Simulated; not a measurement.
## Find the missing element

Cell vectors (Å):

```
3.2606 0.0000 0.0000
0.0000 3.2606 0.0000
0.0000 0.0000 3.2606
```

| atom | a | b | c |
| --- | --- | --- | --- |
| Li | 0.0000 | 0.0000 | 0.0000 |
| X | 0.5000 | 0.5000 | 0.5000 |

All numbers below come from PBEsol, all-electron LAPW, scalar-relativistic. k mesh 14×14×14, strains of ±0.003, Fermi-Dirac smearing of 0.100 eV.

Elastic constants of a crystal by Kohn-Sham DFT: slopes of the stress over finite engineering strains of the given cell, Voigt indices, Cartesian axes as in the cell vectors.

| index | elastic (GPa) |
| --- | --- |
| 11 | 48.2 |
| 12 | 33.7 |
| 44 | 30.7 |

Problem. All X atoms are one element. Which one was computed?

Solution. Hg; the crystal is LiHg (Pm-3m).

Caveats: responses of metals move with mesh and smearing; no spin-orbit coupling on heavy atoms.

The PBEsol elastic-constant run behind this (2 atoms in its input) took 7.2 min on one thread of Arm Neoverse V1, with a peak memory of 0.98 GiB. The host was shared with other jobs. The program was a development build.
